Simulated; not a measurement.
The following input was run with an electronic-structure code.

```yaml
crystal:
  lattice:
    - [4.67, -2.071, 0.0]
    - [4.67, 2.071, 0.0]
    - [-1.7635559969, 0.0, 5.5830901162]
  atoms:
    - { symbol: Ti, position: [0.0, 0.0, 0.5] }
    - { symbol: Ti, position: [0.336, 0.336, 0.164] }
    - { symbol: Ti, position: [0.664, 0.664, 0.836] }
    - { symbol: Ti, position: [0.34, 0.34, 0.6666] }
    - { symbol: Ti, position: [0.66, 0.66, 0.3334] }
    - { symbol: O, position: [0.181, 0.181, 0.324] }
    - { symbol: O, position: [0.819, 0.819, 0.676] }
    - { symbol: O, position: [0.165, 0.165, 0.819] }
    - { symbol: O, position: [0.835, 0.835, 0.181] }
    - { symbol: O, position: [0.5, 0.5, 0.0] }
basis:
  ecutwfc: 420
kpoints:
  mp_grid: { grid: [10, 10, 6] }
hamiltonian:
  xc: pbesol
scf:
  occupations: { method: gaussian, width: 0.1 }
output:
  forces: true
  stress: true
  eigenvalues: true
  populations: true
```

Command:
```bash
dft run input.yaml --threads 2 --pin off --max-ram 5120MiB --backend cpu --events-out ev --progress --plain --runs-dir out
```

The calculation used an electronic-structure code, DFT PBEsol, scalar-relativistic, plane waves, PAW.

Part of what the program printed, abridged:

```
Pseudopotentials: kind: paw
Pseudopotential: Ti, paw, valence charge 12, recommended cutoff 420 eV (normal)
Pseudopotential: O, paw, valence charge 6, recommended cutoff 420 eV (normal)
Functional definition: PBEsol
Crystal: 10 atoms, lattice volume = 107.994 Å³
Basis set: ecut = 420 eV, 2097 PW (Γ), exchange–correlation on 72×72×80 points (8 copies of the dense FFT grid, shifted against one another)
Bands: 55, of which v1, the nominal top of the filled ones, is band 45 counted from 1 (44 counted from 0)
Symmetry: 4 space group operations
Space group: C2/m (ITA 12), of the structure as read, at distance tolerance 4.8e-5 Å
k-points: 172 of 600
Initial density: superposition of atomic densities (neutral atoms: chi_scale 0, normalization atom), corrected by the library's trained network
Initial wavefunctions: pseudopotential atomic-orbital guess
Functional: x = pbesol(κ = 0.804, μ = 0.12345679), c = pbesol(β = 0.046)
SCF iter   1: F=—  HF=-15186.974074 eV  |F-HF|=—  |Δ(HF+E_count)|=         —  Δρ=1.93e-2  dr2=4.86e-1  ethr=1.77e-3  ⟨swp⟩=4.6  Hψ=35598  notcnv=0
SCF iter   2: F=—  HF=-15186.945013 eV  |F-HF|=—  |Δ(HF+E_count)|=   2.91e-2  Δρ=1.61e-2  dr2=2.82e-1  ethr=5.40e-4  ⟨swp⟩=2.2  Hψ=16530  notcnv=0  defer=534
SCF iter   3: F=—  HF=-15186.894695 eV  |F-HF|=—  |Δ(HF+E_count)|=   5.03e-2  Δρ=1.25e-3  dr2=2.15e-3  ethr=3.14e-4  ⟨swp⟩=2.2  Hψ=14042  notcnv=0  defer=534
SCF iter   4: F=—  HF=-15186.894537 eV  |F-HF|=—  |Δ(HF+E_count)|=   1.58e-4  Δρ=3.20e-4  dr2=1.03e-4  ethr=2.39e-6  ⟨swp⟩=2.1  Hψ=13640  notcnv=0  defer=521
SCF iter   5: F=—  HF=-15186.894522 eV  |F-HF|=—  |Δ(HF+E_count)|=   1.47e-5  Δρ=7.51e-5  dr2=5.10e-6  ethr=1.15e-7  ⟨swp⟩=2.2  Hψ=13936  notcnv=0  defer=521
SCF iter   6: F=—  HF=-15186.894533 eV  |F-HF|=—  |Δ(HF+E_count)|=   1.10e-5  Δρ=1.97e-5  dr2=2.88e-7  ethr=5.66e-9  ⟨swp⟩=2.0  Hψ=12516  notcnv=0  defer=521
SCF iter   7: F=-15186.894533 eV  HF=-15186.894533 eV  |F-HF|=9.96e-9  |Δ(HF+E_count)|=   5.43e-8  Δρ=5.15e-6  dr2=2.25e-8  ethr=1.11e-10  ⟨swp⟩=12.9  Hψ=38833  notcnv=0
SCF 1 converged in 7 iterations: F = -15186.894533 eV  dr2 = 2.25e-8
SCF converged after 7 iterations
Free energy (F): -15186.894533 eV
Harris-Foulkes:  -15186.894533 eV  (|F-HF|=9.96e-9)
Internal energy: -15186.869852 eV  (E = F + TS)
E sigma→0 (E₀):  -15186.882192 eV
Entropy (-TS):   -0.024682 eV (-2.468 meV/atom)
Fermi energy:    14.474544 eV
--- Per-component energies (eV) ---
  E_band       = -689.062743
  E_kinetic    = 2247.275089
  E_local      = -5447.160434  (includes V_loc(G=0)·N_el)
  E_nonlocal   = 285.051380
  E_hartree    = 2169.038801
  E_xc         = -853.419658
  E_vxc        = -1082.922688  (∫ρ·V_xc dr)
  E_paw        = -5873.690018  (= ΣΔE_a)
  E_vpaw       = -1029.400622  (= ΣTr[D̂ρ^β])
  E_aug_tail   = 0.012724  (compensation charges beyond the density's cutoff)
  E_ewald      = -7714.851097
  E_core_change = 0.873361  (= ΣΔE_core)
  E_smearing   = -0.024682  (= −TS)
--- Forces (eV/Å), atoms counted from 1 ---
  atom   1  Ti     0.00000000     0.00000000     0.00000000
  atom   2  Ti     0.95759301     0.00000000    -0.41675469
  atom   3  Ti    -0.95759301     0.00000000     0.41675469
  atom   4  Ti     0.64948238     0.00000000     0.44676447
  atom   5  Ti    -0.64948238     0.00000000    -0.44676447
  atom   6  O     -1.71692262     0.00000000     1.01701586
  atom   7  O      1.71692262     0.00000000    -1.01701586
  atom   8  O      0.22368044     0.00000000     0.65347897
  atom   9  O     -0.22368044     0.00000000    -0.65347897
  atom  10  O      0.00000000     0.00000000     0.00000000
--- Stress (GPa, compression-positive) ---
       -5.788875       0.000000      -1.545371
        0.000000      -3.180002       0.000000
       -1.545369       0.000000      -7.423498
  P = ⅓ Tr σ = -5.4641 GPa (-54.641 kbar)
--- Band table (eV; the first three rows and the last of 172) ---
  k-point 0: bands = ["-43.0142", "-42.9547", "-42.8346", "-42.8111", "-42.4099", "-19.7801", "-19.7203", "-19.6344", "-19.4576", "-19.4324", "-19.3589", "-19.3426", "-19.3412", "-19.2859", "-19.2705", "-19.0798", "-18.9596", "-18.9438", "-18.8583", "-18.4118", "-6.6865", "-5.9848", "-5.9515", "-5.8050", "-4.8142", "6.7388", "7.0994", "7.1923", "7.2638", "7.3179", "7.8308", "7.9007", "8.0335", "8.5837", "8.6570", "8.7343", "9.0807", "9.7245", "9.8981", "10.2328", "11.6019", "12.2188", "13.9556", "14.0134", "14.2366", "14.3101", "14.6549", "15.2481", "15.4797", "15.5803", "15.6539", "15.8412", "16.1032", "16.3850", "16.5319"]
  k-point 1: bands = ["-43.0113", "-42.9565", "-42.8372", "-42.8097", "-42.4099", "-19.7603", "-19.7052", "-19.6298", "-19.4797", "-19.4154", "-19.3735", "-19.3406", "-19.3252", "-19.2975", "-19.2642", "-19.0844", "-18.9754", "-18.9616", "-18.8575", "-18.4121", "-6.6322", "-6.0091", "-5.9594", "-5.8025", "-4.8428", "6.8229", "7.1590", "7.2419", "7.2826", "7.4297", "7.8078", "7.9310", "7.9716", "8.4682", "8.6328", "8.8376", "8.9989", "9.6204", "9.7152", "10.1278", "11.7309", "12.3920", "13.9622", "14.0048", "14.1739", "14.4283", "14.7192", "15.2487", "15.3181", "15.5515", "15.6506", "16.0117", "16.1100", "16.2055", "16.4181"]
  k-point 2: bands = ["-43.0044", "-42.9614", "-42.8416", "-42.8075", "-42.4098", "-19.7140", "-19.6731", "-19.6187", "-19.5083", "-19.3987", "-19.3987", "-19.3393", "-19.3238", "-19.2946", "-19.2480", "-19.0973", "-19.0088", "-19.0008", "-18.8554", "-18.4126", "-6.4899", "-6.1033", "-5.9714", "-5.7882", "-4.9013", "7.0352", "7.2572", "7.3273", "7.4275", "7.5789", "7.8330", "7.8615", "7.9988", "8.2360", "8.5918", "8.8089", "9.0494", "9.2249", "9.5073", "9.9044", "11.9178", "12.7743", "13.8883", "14.0493", "14.0713", "14.6900", "14.7518", "15.2776", "15.2962", "15.4057", "15.7293", "15.7794", "16.1381", "16.1834", "16.3300"]
  k-point 171: bands = ["-42.9961", "-42.9550", "-42.8486", "-42.8128", "-42.4128", "-19.6724", "-19.6177", "-19.6045", "-19.5667", "-19.5191", "-19.3708", "-19.3329", "-19.3095", "-19.2401", "-19.1899", "-19.0974", "-19.0601", "-18.9752", "-18.9323", "-18.4115", "-6.2816", "-6.1458", "-5.9783", "-5.8333", "-4.9876", "6.7187", "6.8642", "7.4659", "7.4725", "7.5449", "7.6626", "8.1802", "8.2638", "8.4383", "8.7647", "9.1386", "9.2034", "9.2296", "9.5243", "9.6938", "11.8108", "12.8293", "13.0557", "13.4831", "13.6969", "14.0363", "14.3250", "15.3907", "15.4596", "16.0968", "16.2263", "16.3196", "16.3705", "16.4003", "16.5571"]
--- Löwdin populations: 10 sites ---
  site symbol q [e]
     0     Ti     11.3981
     1     Ti     11.1978
     2     Ti     11.1978
     3     Ti     11.2374
     4     Ti     11.2374
     5      O      6.6461
     6      O      6.6461
     7      O      6.6517
     8      O      6.6517
     9      O      6.6681
  spilling = 0.005198 (of n_electrons = 90.000000)
```

The run converged.

Time: 37 s on 2 threads of Arm Neoverse V2, on a shared host, peak memory 0.89 GiB.

Spin polarisation was left out, and a magnetic state may lie lower.